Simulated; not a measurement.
SnS (Cmcm) from a database of computed structures: a one-shot G0W0 calculation in a PAW code (G0W0@PBE0 with 708 empty bands, a screening cutoff of 220 eV and a 4×4×4 mesh). The cell was relaxed beforehand with r2SCAN+rVV10.

```yaml
crystal:
  lattice:
    - [2.0302867242, -5.7895471808, 0.0]
    - [2.0302867242, 5.7895471808, 0.0]
    - [0.0, 0.0, 4.0646078198]
  atoms:
    - { symbol: Sn, position: [0.8747565325, 0.1252434675, 0.75] }
    - { symbol: Sn, position: [0.1252434675, 0.8747565325, 0.25] }
    - { symbol: S, position: [0.6524399757, 0.3475600243, 0.75] }
    - { symbol: S, position: [0.3475600243, 0.6524399757, 0.25] }
kpoints:
  mp_grid: { grid: [4, 4, 4] }
hamiltonian:
  xc: pbe0
scf:
  occupations: { method: fixed }
gw:
  n_empty_bands: 708
  ecut_chi: 220
  qp_bands: [v2, c2]
  qp_kpoints: band_edges
  screening: { model: contour_deformation }
```

Some lines of the output have been replaced by numbered gaps.
```
Pseudopotential: Sn, paw, valence charge 14, recommended cutoff 420 eV (normal)
Pseudopotential: S, paw, valence charge 6, recommended cutoff 420 eV (normal)
Functional definition: PBE0
Crystal: 4 atoms, lattice volume = 95.554 Å³
Basis set: ecut = 420 eV, 1889 PW (Γ)
Bands: 24, of which v1, the nominal top of the filled ones, is band 20 counted from 1 (19 counted from 0)
Symmetry: 8 space group operations
Space group: Cmcm (ITA 63)
[1]
[warm-up without exact exchange]
SCF 1 stopped early in 5 iterations: F = -13854.305159 eV  dr2 = 7.06e-7
[exact exchange on]
Exchange kernel: α = 0.2500, full range, Wigner–Seitz truncation, v(0) = 11316.9145 eV·Å³, q-mesh 4×4×4
SCF 2 stopped early in 6 iterations: F = -13862.302505 eV  dr2 = 1.21e-5
hybrid outer 1: dexx = +2.172e-2 eV, tail = 1.45e-4 eV
SCF 3 converged in 3 iterations: F = -13862.301862 eV  dr2 = 7.65e-8
hybrid outer 2: dexx = +4.910e-6 eV, tail = 2.26e-7 eV, Δε = 4.17e-3 eV
Free energy (F): -13862.301862 eV
Fermi energy:    7.948408 eV
--- G₀W₀: contour deformation, 7 samples at zero and on the imaginary axis and 1 off it, 64 q-points, 708 empty bands' worth ---
    ik  band        ε_KS         Σx   Σc(E_QP)       V_xc       Z   E_QP_lin       E_QP  E_QP is
     0    19      5.4372   -17.5054     1.9812   -15.6598  0.7565     5.5725     5.5728  root
     0    20      7.1901   -16.8958     1.0528   -15.8226  0.7780     7.1697     7.1697  root
     0    21     12.6772    -5.4695    -4.1310    -9.0884  0.8044    12.1684    12.1651  root
     0    22     13.5034    -8.0617    -4.5717   -12.0702  0.7678    12.9461    12.9401  root
     2    19      7.4770   -16.4295     0.6128   -15.7259  0.7879     7.3860     7.3861  root
     2    20      7.4770   -16.4295     0.6128   -15.7259  0.7879     7.3860     7.3861  root
     2    21     10.1553    -8.2606    -3.5350   -11.3689  0.8061     9.7302     9.7286  root
     2    22  [2]
     3    19      6.8416   -16.8721     0.9489   -15.8969  0.7793     6.8154     6.8154  root
     3    20      7.0692   -16.4238     0.8901   -15.4856  0.7816     7.0210     7.0211  root
     3    21     10.7827    -8.3266    -3.6970   -11.5679  0.8031    10.3291    10.3270  root
     3    22     12.1467    -8.2149    -4.0977   -11.8355  0.7913    11.6726    11.6697  root
     4    19      6.1005   -16.3316     1.1751   -15.1499  0.7761     6.0939     6.0939  root
     4    20      7.2361   -16.4117     0.7504   -15.5775  0.7854     7.1524     7.1525  root
     4    21     10.7838    -8.2959    -3.7519   -11.6080  0.8033    10.3459    10.3439  root
     4    22     11.6505    -9.1066    -3.8698   -12.5289  0.7930    11.2054    11.2030  root
     6    19      6.8901   -15.9423     0.8785   -15.0367  0.7830     6.8630     6.8630  root
     6    20      7.9484   -15.7043     0.0661   -15.4545  0.7968     7.7645     7.7649  root
     6    21     10.4628    -8.2568    -3.5187   -11.3454  0.8042    10.0344    10.0327  root
     6    22     10.5443    -8.9420    -3.6413   -12.1317  0.8013    10.0946    10.0927  root
     8    19  [3]
     8    20  [4]
     8    21     11.7668    -7.5479    -3.9214   -10.9804  0.7999    11.2807    11.2778  root
     8    22     11.7668    -7.5479    -3.9214   -10.9804  0.7999    11.2807    11.2778  root
     9    19  [5]
     9    20      7.8821   -15.2100     0.0063   -15.0283  0.7977     7.7065     7.7068  root
     9    21     10.5441    -8.7484    -3.5435   -11.8350  0.8041    10.0891    10.0872  root
     9    22     10.5961    -8.1985    -3.6398   -11.4103  0.8054    10.1698    10.1680  root
    13    19      6.1521   -15.6669     0.9249   -14.6900  0.7811     6.1000     6.1001  root
    13    20      7.1486   -16.4418     0.8613   -15.5141  0.7837     7.0821     7.0821  root
    13    21     10.4715    -8.7974    -3.6946   -12.0302  0.8055    10.0118    10.0098  root
    13    22     11.5072    -8.9130    -3.8843   -12.3438  0.7947    11.0561    11.0537  root
    14    19  [6]
    14    20      6.2440   -16.2087     1.0441   -15.1129  0.7798     6.1922     6.1923  root
    14    21     10.8096    -8.7077    -3.6327   -11.8898  0.8017    10.3611    10.3591  root
    14    22  [7]
  […]
```

The points are ik 0 = (0, 0, 0) (Γ), ik 2 = (0, 0, -1/2), ik 3 = (0, 1/4, 0), ik 4 = (0, 1/4, 1/4), ik 6 = (0, -1/2, 0), ik 8 = (0, -1/2, -1/2), ik 9 = (1/4, 1/4, 0), ik 13 = (1/4, -1/2, 1/4), ik 14 = (1/4, -1/2, -1/2), ik 18 = (-1/2, -1/2, 0), ik 19 = (-1/2, -1/2, 1/4); band 20 is the last filled one.

**Question.** Fill in the blanks. They hold quasiparticle rows, the count of irreducible k points.

**Answer.**
```
[1]
k-points: 21 of 64
[2]
     2    22     10.1553    -8.2606    -3.5350   -11.3689  0.8061     9.7302     9.7286  root
[3]
     8    19      5.5535   -16.8826     1.6142   -15.2856  0.7675     5.5707     5.5707  root
[4]
     8    20      5.5535   -16.8826     1.6142   -15.2856  0.7675     5.5707     5.5707  root
[5]
     9    19      6.7649   -15.3040     0.8128   -14.4594  0.7839     6.7331     6.7331  root
[6]
    14    19      6.2440   -16.2087     1.0441   -15.1129  0.7798     6.1922     6.1923  root
[7]
    14    22     10.8096    -8.7077    -3.6327   -11.8898  0.8017    10.3611    10.3591  root
```
The trailing digits, and the zero of the energies, depend on the potentials and thresholds.

Over the mesh points the PBE0 gap of 1.40 eV becomes a quasiparticle gap of 1.14 eV (k = (0, -1/2, 0) to k = (-1/2, -1/2, 0)), a change of -0.26 eV. Renormalisation factors Z lie between 0.76 and 0.81. No extrapolation in bands, cutoff or mesh was made for G0W0.

**Question.** It ran on 1 × NVIDIA H100 80GB HBM3 with 4 threads of AMD EPYC 7R13 Processor (Zen 3), on a shared host, load about 2.6 per core. About how long did it take, and how much host memory at the peak?

**Answer.** About 4.8 min, with a peak of 3.7 GiB.

Spin-unpolarised throughout; all numbers are computed.

No spin-orbit coupling is included; it can move band edges with weight on the heavy atoms by tenths of an eV.

The program warns that the k mesh is coarse for exact exchange in some of these runs, so their gaps aren't converged.
